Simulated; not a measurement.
**CdTe (P6_3mc) at 2 levels of theory**

One geometry, relaxed with PBE; plane waves with PAW potentials, scalar-relativistic. No spin polarisation. Gaps are the least over mesh and band path; pressure is positive in compression.

```
CELL_PARAMETERS angstrom
4.67673 0.00000 0.00000
-2.33837 4.05017 0.00000
0.00000 0.00000 7.66549
ATOMIC_POSITIONS crystal
Cd 0.33333 0.66667 0.00022
Cd 0.66667 0.33333 0.50022
Te 0.33333 0.66667 0.37478
Te 0.66667 0.33333 0.87478
```

```csv
level,cutoff (eV),k mesh,gap (eV),pressure (GPa)
PBE,420,6×6×4,0.61,0.0
```

Task: What comes out on the same cell with r2SCAN?

Result:
| level | cutoff (eV) | k mesh | gap (eV) | pressure (GPa) |
| --- | --- | --- | --- | --- |
| r2SCAN | 500 | 6×6×4 | 1.12 | -1.1 |

Spin-orbit coupling matters for the bands of heavy elements and is left out.

It was relaxed from a Materials Project cell.

Cost: 3 of the runs behind this (inputs of 4 atoms) took 2.3 to 3.4 min of wall time each, on one thread of Intel Xeon at 2.5 GHz (Skylake/Cascade Lake). The hosts were shared, so the times are rough. The program was a development build.
